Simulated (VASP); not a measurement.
# AlP (F-43m) in VASP: a series of runs

One crystal, AlP, is run at these levels: LDA; tasks: dielectric tensor.

Everything below comes from runs of VASP 6.6.1. Logs are shortened: lines on timing, memory, paths and dates and some standing lists are left out, and cuts for length are marked.

### 1 Starting point

The structure is cubic, space group F-43m (No. 216). Conventional cell: a = 5.451 Å, b = 5.451 Å, c = 5.451 Å, α = 90.00°, β = 90.00°, γ = 90.00°. Around P (site symmetry -43m) lie 4 Al at 2.36 Å. Around Al (site symmetry -43m) lie 4 P at 2.36 Å.

### 2 Dielectric tensor, LDA

File INCAR:

```
ALGO     = Normal         # electronic algorithm
EDIFF    = 1E-8           # SCF threshold, eV
ENCUT    = 280            # plane-wave cutoff, eV
GGA      = CA             # functional
ISIF     = 2              # what is computed and relaxed
ISMEAR   = 0              # smearing method
LASPH    = T              # aspherical terms in the spheres
LCHARG   = F              # write CHGCAR
LEPSILON = T              # dielectric tensor by DFPT
LREAL    = F              # projectors in reciprocal space
LWAVE    = F              # write WAVECAR
NELM     = 100            # most SCF steps
PREC     = Accurate       # precision mode
SIGMA    = 0.01           # smearing width, eV
```

File KPOINTS:

```
k-points
0
Gamma
  4 4 4
```

File POSCAR:

```
AlP
1.0
    0.0000000000      2.7255000000      2.7255000000
    2.7255000000      0.0000000000      2.7255000000
    2.7255000000      2.7255000000      0.0000000000
P Al
1 1
Direct
    0.7500000000      0.7500000000      0.7500000000
    0.0000000000      0.0000000000      0.0000000000
```

Potentials or basis: VASP PAW LDA potentials, release 64 (P, Al).

Command:

```bash
cat potpaw_LDA.64/P/POTCAR potpaw_LDA.64/Al/POTCAR > POTCAR
mpirun -np 1 vasp_std > vasp.out
```

OUTCAR:

```text
EDIFF = 1E-8
   ENCUT = 280
   GGA = CA
   ISIF = 2
   ISMEAR = 0
   LASPH = T
   LEPSILON = T
   LREAL = F
   NELM = 100
   PREC = Accurate

 Found      8 irreducible k-points:

 Following reciprocal coordinates:
            Coordinates               Weight
  0.000000  0.000000  0.000000      1.000000
  0.250000  0.000000  0.000000      8.000000
  0.500000  0.000000  0.000000      4.000000
  0.250000  0.250000  0.000000      6.000000
  0.500000  0.250000  0.000000     24.000000
 -0.250000  0.250000  0.000000     12.000000
   k-points           NKPTS =      8   k-points in BZ     NKDIM =      8   number of bands    NBANDS=      8
   number of dos      NEDOS =    301   number of ions     NIONS =      2
   total plane-waves  NPLWV =  13824
   dimension x,y,z NGX =    24 NGY =   24 NGZ =   24
   dimension x,y,z NGXF=    48 NGYF=   48 NGZF=   48
   ions per type =               1   1
   NGX,Y,Z   is equivalent  to a cutoff of  10.35, 10.35, 10.35 a.u.
   NGXF,Y,Z  is equivalent  to a cutoff of  20.70, 20.70, 20.70 a.u.
 SYSTEM =  unknown system
   PREC   = accura    normal or accurate (medium, high low for compatibility)
   ISTART =      0    job   : 0-new  1-cont  2-samecut
   ICHARG =      2    charge: 1-file 2-atom 10-const
   ISPIN  =      1    spin polarized calculation?
   LNONCOLLINEAR =      F non collinear calculations
   LSORBIT =      F    spin-orbit coupling
   LASPH  =      T    aspherical Exc in radial PAW
   ENCUT  =  280.0 eV  20.58 Ry    4.54 a.u.   5.26  5.26  5.26*2*pi/ulx,y,z
   NELM   =    100;   NELMIN=  2; NELMDL= -5     # of ELM steps
   EDIFF  = 0.1E-07   stopping-criterion for ELM
   LREAL  =      F    real-space projection
   EDIFFG = 0.1E-06   stopping-criterion for IOM
   NSW    =      0    number of steps for IOM
   IBRION =     -1    ionic relax: 0-MD 1-quasi-New 2-CG
   NFREE  =      0    steps in history (QN), initial steepest desc. (CG)
   ISIF   =      2    stress and relaxation
   ISYM   =      2    0-nonsym 1-usesym 2-fastsym
   POTIM  = 0.5000    time-step for ionic-motion
   TEBEG  =    0.0;   TEEND  =   0.0 temperature during run
   PSTRESS=    0.0 pullay stress
   NELECT =       8.0000    total number of electrons
   NUPDOWN=      -1.0000    fix difference up-down
   EMIN   =  10.00;   EMAX   =-10.00  energy-range for DOS
   EFERMI =   0.00;   METHOD = LEGACY
   ISMEAR =     0;   SIGMA  =   0.01  broadening in eV -4-tet -1-fermi 0-gaus
   EFERMI_NEDOS =   21; number of points for ismear=-14 and -15
   IALGO  =     38    algorithm
   IMIX   =      4    mixing-type and parameters
     AMIX     =   0.40;   BMIX     =  1.00
     AMIX_MAG =   1.60;   BMIX_MAG =  1.00
  volume/ion in A,a.u.               =      20.25       136.63
  Fermi-wavevector in a.u.,A,eV,Ry     =   0.953488  1.801831 12.369596  0.909140
  Thomas-Fermi vector in A             =   2.082148
   LORBIT       =      0    0 simple, 1 ext, 2 COOP (PROOUT), +10 PAW based schemes
   GGA     = CA    functional components
   LHFCALC =     F    Hartree Fock is set to
   AEXX    =    0.0000 exact exchange contribution
   IVDW    =     0    specifies the selected vdW correction
   LEPSILON=     T    determine dielectric tensor
   LRPA    =     F    only Hartree local field effects (RPA)
 non-spin polarized calculation
 Gauss-broadening in eV      SIGMA  =   0.01
  energy-cutoff  :      280.00
  volume of cell :       40.49
 maximum number of plane-waves:       444
 NGX is ok and might be reduce to    24
   NGX = 11   NGY = 11   NGZ = 11

--------------------------------------- Ionic step        1  -------------------------------------------

 number of electron       8.0000003 magnetization

 E-fermi :   4.6453     XC(G=0):  -9.4577

 val. band max:        4.5424942042   @ k =   0.0000   0.0000   0.0000
 cond. band min:       5.9381172818   @ k =   0.5000   0.5000   0.0000
 fundamental gap:      1.3956230776
 Fermi energy:         4.6453182536

 k-point     1 :       0.0000    0.0000    0.0000
  band No.  band energies     occupation
      1      -7.0043      2.00000
      2       4.5425      2.00000
      3       4.5425      2.00000
      4       4.5425      2.00000
      5       7.6844      0.00000
      6       8.9962      0.00000
      7       8.9962      0.00000
      8       8.9962      0.00000

 k-point     2 :       0.2500    0.0000    0.0000
  band No.  band energies     occupation
      1      -6.3361      2.00000
      2       1.3065      2.00000
      3       4.0887      2.00000
      4       4.0887      2.00000
      5       7.7211      0.00000
      6       9.5881      0.00000
      7       9.5881      0.00000
      8      11.3423      0.00000

 k-point     3 :       0.5000    0.0000    0.0000
  band No.  band energies     occupation
      1      -5.2859      2.00000
      2      -1.0871      2.00000
      3       3.7641      2.00000
      4       3.7641      2.00000
      5       7.2024      0.00000
      6       9.2481      0.00000
      7       9.2481      0.00000
      8      12.5918      0.00000

 k-point     4 :       0.2500    0.2500    0.0000
  band No.  band energies     occupation
      1      -6.1062      2.00000
      2       1.6057      2.00000
      3       3.2222      2.00000
      4       3.2222      2.00000
      5       7.2473      0.00000
      6       8.4851      0.00000
      7      11.5392      0.00000
      8      11.5392      0.00000

 k-point     5 :       0.5000    0.2500    0.0000
  band No.  band energies     occupation
      1      -5.0185      2.00000
      2      -0.4395      2.00000
      3       1.8119      2.00000
      4       2.9606      2.00000
      5       7.1754      0.00000
      6       9.7358      0.00000
      7      11.3219      0.00000
      8      11.5774      0.00000

 k-point     6 :      -0.2500    0.2500    0.0000
  band No.  band energies     occupation
      1      -5.4146      2.00000
      2       0.1302      2.00000
      3       1.6398      2.00000
      4       3.6824      2.00000
      5       8.1741      0.00000
      6      10.5124      0.00000
      7      10.6490      0.00000
      8      11.0360      0.00000

 [... further k-points ...]

  FORCE on cell =-STRESS in cart. coord.  units (eV):
  Direction    XX          YY          ZZ          XY          YZ          ZX
  --------------------------------------------------------------------------------------
  -------------------------------------------------------------------------------------
  Total       -0.1382051     -0.1382051     -0.1382051     -0.0000000      0.0000000     -0.0000000
  in kB       -5.4684728     -5.4684728     -5.4684728     -0.0000000      0.0000000     -0.0000000
  external PRESSURE =      -5.4684728 kB  Pullay stress =       0.0000000 kB

 VOLUME and BASIS-vectors are now :
 -----------------------------------------------------------------------------
  energy-cutoff  :      280.00
  volume of cell :       40.49
      direct lattice vectors                 reciprocal lattice vectors
     0.000000000  2.725500000  2.725500000    -0.183452578  0.183452578  0.183452578
     2.725500000  0.000000000  2.725500000     0.183452578 -0.183452578  0.183452578
     2.725500000  2.725500000  0.000000000     0.183452578  0.183452578 -0.183452578

 POSITION                                       TOTAL-FORCE (eV/Angst)
 -----------------------------------------------------------------------------------
      4.08825      4.08825      4.08825        -0.000000     -0.000000     -0.000000
      0.00000      0.00000      0.00000         0.000000      0.000000      0.000000
 -----------------------------------------------------------------------------------
    total drift:                               -0.000000     -0.000000      0.000000

  FREE ENERGIE OF THE ION-ELECTRON SYSTEM (eV)
  ---------------------------------------------------
  free  energy   TOTEN  =       -11.2998522634 eV

  energy  without entropy=      -11.2998522634  energy(sigma->0) =      -11.29985226

 HEAD OF MICROSCOPIC STATIC DIELECTRIC TENSOR (INDEPENDENT PARTICLE, excluding Hartree and local field effects)
 ------------------------------------------------------
          13.262438    -0.000000    -0.000000
           0.000000    13.262438     0.000000
          -0.000000     0.000000    13.262438
 ------------------------------------------------------

 Free energy of the ion-electron system (eV)
  ---------------------------------------------------
  ---------------------------------------------------
  free energy    TOTEN  =        -1.35268946 eV

  energy without entropy =       -1.35268946

------------------------ aborting loop because EDIFF is reached ----------------------------------------

--------------------------------------- Ionic step        2  -------------------------------------------

------------------------ aborting loop because EDIFF is reached ----------------------------------------

--------------------------------------- Ionic step        3  -------------------------------------------

 Free energy of the ion-electron system (eV)
  ---------------------------------------------------
  ---------------------------------------------------
  free energy    TOTEN  =        -1.35268971 eV

  energy without entropy =       -1.35268971

------------------------ aborting loop because EDIFF is reached ----------------------------------------

 PIEZOELECTRIC TENSOR FIELD DIRECTION 3  (e Angst)
 -----------------------------------------------------------------------------
     0.00150  1.93489  0.00000           (  0.00000 -0.03300  0.00000)
     1.93489  0.00150  0.00000           ( -0.03300  0.00000  0.00000)
     0.00000  0.00000 -0.00311           (  0.00000  0.00000 -0.00000)

 PIEZOELECTRIC TENSOR FIELD DIRECTION 3  (C/m^2)
 -----------------------------------------------------------------------------
     0.00060  0.76559  0.00000
     0.76559  0.00060  0.00000
     0.00000  0.00000 -0.00123

 MACROSCOPIC STATIC DIELECTRIC TENSOR (including local field effects in DFT)
 ------------------------------------------------------
          12.335330     0.000000     0.000000
           0.000000    12.335330     0.000000
           0.000000     0.000000    12.335330
 ------------------------------------------------------

 PIEZOELECTRIC TENSOR (including local field effects)  for field in x, y, z        (e  Angst)
          XX          YY          ZZ          XY          YZ          ZX
  --------------------------------------------------------------------------------
  x    -0.00000    -0.00000    -0.00000     0.00000     1.94263    -0.00000
  y     0.00000    -0.00000     0.00000     0.00000     0.00000     1.94263
  z     0.00000     0.00000    -0.00000     1.94263     0.00000    -0.00000

 PIEZOELECTRIC TENSOR (including local field effects)  for field in x, y, z        (C/m^2)
          XX          YY          ZZ          XY          YZ          ZX
  --------------------------------------------------------------------------------
  x    -0.00000    -0.00000    -0.00000     0.00000     0.76866    -0.00000
  y     0.00000    -0.00000     0.00000     0.00000     0.00000     0.76866
  z     0.00000     0.00000    -0.00000     0.76866     0.00000    -0.00000

 BORN EFFECTIVE CHARGES (including local field effects) (in |e|, cummulative output)
 ---------------------------------------------------------------------------------
 ion    1
    1    -2.68153     0.00000     0.00000
    2     0.00000    -2.68153     0.00000
    3     0.00000    -0.00000    -2.68153
 ion    2
    1     2.68153    -0.00000    -0.00000
    2    -0.00000     2.68153     0.00000
    3    -0.00000     0.00000     2.68153
```

It took 6.9 s on 1 thread of Intel Xeon 6975P-C (Granite Rapids), shared host; peak memory 0.13 GiB.

The run converged, but some of its settings lie outside the range that counts as converged, so its numbers aren't taken as properties of the crystal.

What came out:

* Band gap on the k mesh: 1.40 eV, indirect (least direct gap 3.14 eV)
* Electronic dielectric tensor (diagonal): 12.34
* Born charges (mean of the diagonal): P -2.68; Al +2.68 e

Caveat: the k mesh is coarse (spacing up to 0.50 Å⁻¹), so the values aren't converged; the cutoff is under 1.25 times the usual one of these potentials, so pressure, stress and relaxed cells hold a basis-set (Pulay) error.

### 3 Dielectric tensor, LDA

INCAR, as its differences from that of step 2:

```diff
@@ -2,3 +2,3 @@
 EDIFF    = 1E-8           # SCF threshold, eV
-ENCUT    = 280            # plane-wave cutoff, eV
+ENCUT    = 340            # plane-wave cutoff, eV
 GGA      = CA             # functional
```

KPOINTS is that of step 2.

POSCAR is that of step 2.

Potentials or basis: VASP PAW LDA potentials, release 64 (P, Al).

Command:

```bash
cat potpaw_LDA.64/P/POTCAR potpaw_LDA.64/Al/POTCAR > POTCAR
mpirun -np 1 vasp_std > vasp.out
```

OUTCAR:

```text
EDIFF = 1E-8
   ENCUT = 340
   GGA = CA
   ISIF = 2
   ISMEAR = 0
   LASPH = T
   LEPSILON = T
   LREAL = F
   NELM = 100
   PREC = Accurate

 Found      8 irreducible k-points:

 Following reciprocal coordinates:
            Coordinates               Weight
  0.000000  0.000000  0.000000      1.000000
  0.250000  0.000000  0.000000      8.000000
  0.500000  0.000000  0.000000      4.000000
  0.250000  0.250000  0.000000      6.000000
  0.500000  0.250000  0.000000     24.000000
 -0.250000  0.250000  0.000000     12.000000
   k-points           NKPTS =      8   k-points in BZ     NKDIM =      8   number of bands    NBANDS=      8
   number of dos      NEDOS =    301   number of ions     NIONS =      2
   total plane-waves  NPLWV =  13824
   dimension x,y,z NGX =    24 NGY =   24 NGZ =   24
   dimension x,y,z NGXF=    48 NGYF=   48 NGZF=   48
   ions per type =               1   1
   NGX,Y,Z   is equivalent  to a cutoff of  10.35, 10.35, 10.35 a.u.
   NGXF,Y,Z  is equivalent  to a cutoff of  20.70, 20.70, 20.70 a.u.
 SYSTEM =  unknown system
   PREC   = accura    normal or accurate (medium, high low for compatibility)
   ISTART =      0    job   : 0-new  1-cont  2-samecut
   ICHARG =      2    charge: 1-file 2-atom 10-const
   ISPIN  =      1    spin polarized calculation?
   LNONCOLLINEAR =      F non collinear calculations
[... 177 lines left out ...]
  ---------------------------------------------------
  free energy    TOTEN  =        -1.35383124 eV

  energy without entropy =       -1.35383124

------------------------ aborting loop because EDIFF is reached ----------------------------------------

 PIEZOELECTRIC TENSOR FIELD DIRECTION 3  (e Angst)
 -----------------------------------------------------------------------------
     0.00151  1.93672  0.00000           (  0.00000 -0.03267  0.00000)
     1.93672  0.00151  0.00000           ( -0.03267  0.00000  0.00000)
     0.00000  0.00000 -0.00313           (  0.00000  0.00000 -0.00000)

 PIEZOELECTRIC TENSOR FIELD DIRECTION 3  (C/m^2)
 -----------------------------------------------------------------------------
     0.00060  0.76632  0.00000
     0.76632  0.00060  0.00000
     0.00000  0.00000 -0.00124

 MACROSCOPIC STATIC DIELECTRIC TENSOR (including local field effects in DFT)
 ------------------------------------------------------
          12.345070    -0.000000     0.000000
          -0.000000    12.345070     0.000000
          -0.000000     0.000000    12.345070
 ------------------------------------------------------

 PIEZOELECTRIC TENSOR (including local field effects)  for field in x, y, z        (e  Angst)
          XX          YY          ZZ          XY          YZ          ZX
  --------------------------------------------------------------------------------
  x     0.00000    -0.00000    -0.00000    -0.00000     1.94443     0.00000
  y    -0.00000     0.00000    -0.00000     0.00000    -0.00000     1.94443
  z    -0.00000    -0.00000     0.00000     1.94443     0.00000     0.00000

 PIEZOELECTRIC TENSOR (including local field effects)  for field in x, y, z        (C/m^2)
          XX          YY          ZZ          XY          YZ          ZX
  --------------------------------------------------------------------------------
  x     0.00000    -0.00000    -0.00000    -0.00000     0.76937     0.00000
  y    -0.00000     0.00000    -0.00000     0.00000    -0.00000     0.76937
  z    -0.00000    -0.00000     0.00000     0.76937     0.00000     0.00000

 BORN EFFECTIVE CHARGES (including local field effects) (in |e|, cummulative output)
 ---------------------------------------------------------------------------------
 ion    1
    1    -2.68368    -0.00000    -0.00000
    2    -0.00000    -2.68368    -0.00000
    3     0.00000     0.00000    -2.68368
 ion    2
    1     2.68368     0.00000     0.00000
    2     0.00000     2.68368     0.00000
    3     0.00000     0.00000     2.68368
```

stdout:

```text
POSCAR found type information on POSCAR P Al
 POSCAR found :  2 types and       2 ions
 scaLAPACK will be used
 LDA part: xc-table for (Slater(with rela. corr.)+CA(PZ))
 , standard interpolation
 POSCAR, INCAR and KPOINTS ok, starting setup
 FFT: planning ... GRIDC
 FFT: planning ... GRID_SOFT
 FFT: planning ... GRID
 WAVECAR not read
 entering main loop
 Linear response reoptimize wavefunctions to high precision
 Linear response G [H, r] |phi>, progress :
  Direction:   1
 Linear response G [H, r] |phi>, progress :
  Direction:   2
 Linear response G [H, r] |phi>, progress :
  Direction:   3
 Linear response to external field (no local field effect), progress :
  Direction:   1
 dielectric tensor                  component  1 :    16.135     7.894     2.077
 Linear response to external field (no local field effect), progress :
  Direction:   2
 dielectric tensor                  component  2 :     7.894    16.134    -2.077
 Linear response to external field (no local field effect), progress :
  Direction:   3
 dielectric tensor                  component  3 :     2.077    -2.077     7.559
 Linear response to external field, progress :
  Direction:   1
 dielectric tensor                  component  1 :    12.345     4.390     1.317
 Linear response to external field, progress :
  Direction:   2
 dielectric tensor                  component  2 :     4.389    12.345     1.299
 Linear response to external field, progress :
  Direction:   3
 dielectric tensor                  component  3 :     3.295     2.412    12.345
 Born effective charges drift removed
```

It took 7.5 s on 1 thread of Intel Xeon 6975P-C (Granite Rapids), shared host; peak memory 0.13 GiB.

These settings aren't checked as converged: the numbers below hold their error.

What came out:

```
Band gap on the k mesh                  : 1.40 eV, indirect (least direct gap 3.15 eV)
Electronic dielectric tensor (diagonal) : 12.35
Born charges (mean of the diagonal)     : P -2.68; Al +2.68 e
```

Caveat: the k mesh is coarse (spacing up to 0.50 Å⁻¹), so the values aren't converged.

### 4 For comparison

An earlier run on the cell as given: functional PBE; potentials or basis VASP PAW PBE potentials, release 64 (P, Al); cutoff 520 eV; k mesh 8 × 8 × 8; occupations fermi-dirac, width 0.05 eV; no spin polarisation.

- Pressure: 2.6 GPa
- Band gap on the k mesh: 1.57 eV, indirect (least direct gap 3.35 eV)
